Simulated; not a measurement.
A crystal relaxed with r2SCAN in a PAW code has space group P2_1/m (No. 11) and a = 6.602 Å, b = 6.659 Å, c = 8.259 Å, β = 108.2°.

```csv
atom,site,x,y,z
Xx,2e,0.2838,0.7500,0.9518
Xx,2e,0.2251,0.7500,0.4294
Si,2e,0.7212,0.7500,0.7968
S,2e,0.8865,0.7500,0.0619
S,2e,0.9172,0.7500,0.6355
S,4f,0.5101,0.5016,0.7371
```

The r2SCAN gap is indirect, 3.40 eV (Γ to Y₂), below the direct gap of 3.58 eV at Y₂. HSE06 gives an indirect gap of 3.96 eV, from Γ to Y₂; the least direct gap is 4.18 eV at Y₂. With PBE the valence top lies at Γ and the conduction bottom at Y₂, 2.96 eV higher; the smallest vertical gap, at Y₂, is 3.15 eV. Meshes: r2SCAN 4×4×4, HSE06 2×2×2, PBE 4×4×4. r2SCAN's ε∞ is 4.4 along all three axes, to this precision.

Task: Which element is Xx?
A. Mg
B. Ca
C. Ba
D. Sr

Result: D. Xx is Sr: Sr2SiS4 (P2_1/m) from a database of computed structures. Sr has 8 S at 2.95–3.51 Å; Sr has 8 S at 3.03–3.46 Å; Si has 4 S at 2.12–2.13 Å; S has 1 Si at 2.12 Å and 4 Sr at 3.03–3.51 Å; S has 1 Si at 2.13 Å and 4 Sr at 2.95–3.46 Å; S has 1 Si at 2.12 Å and 4 Sr at 3.01–3.13 Å.

The values are computed, spin-unpolarised, and not measurements.

The meshes of the hybrids are coarse, so their gaps aren't converged to the digits shown.

For a response run the program warns that the ground state's bands aren't all converged, so ε∞ carries an extra error.

Time and hardware: 7 timed runs behind this (inputs of 14 atoms) took 11 s to 1.9 min of wall time each (median 30 s), on one NVIDIA H100 GPU, with 2 threads of AMD EPYC 7R13 (Zen 3). Among them: PBE band structure, 11 s; r2SCAN relaxation, 26 s; r2SCAN single point, 30 s; HSE06 single point, 30 s; PBE relaxation, 43 s. Each time covers all that its run computed. The hosts were shared, and the program was a development build.
